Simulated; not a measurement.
## NbB2: the effect of functional

NbB2:

```
Nb B
1.0
     3.10644    0.00000    0.00000
    -1.55322    2.69025    0.00000
     0.00000    0.00000    3.32789
Nb B
1 2
Cartesian
  0.0000 0.0000 0.0000
  1.5532 0.8968 1.6639
  0.0000 1.7935 1.6639
```

The cell isn't the ideal one: volume scaled by 1.02.

Alike in all runs:

```yaml
Program: an electronic-structure code
Task: single point
Potentials_or_basis: all-electron LAPW, scalar-relativistic
Basis_error_allowed: 0.002 eV/atom
k_mesh: 10 × 10 × 8
Occupations: fermi-dirac, width 0.05 eV
Spin: no spin polarisation
```

| functional | cutoff | pressure (GPa) |
| --- | --- | --- |
| LDA | 270 eV (chosen from the basis error) | -10.7 |
| PBEsol | 267 eV (chosen from the basis error) | ? |
| r2SCAN | 267 eV (chosen from the basis error) | -1.3 |

Problem. What does the run with functional PBEsol give?

Solution. Pressure -5.4 GPa.

Time and hardware: 3 timed runs behind this (inputs of 3 atoms) needed 5.5 to 6.7 s of wall time each, on 2 threads of Arm Neoverse V1 or Arm Neoverse V2. The hosts were shared with other jobs. The program was a development build.
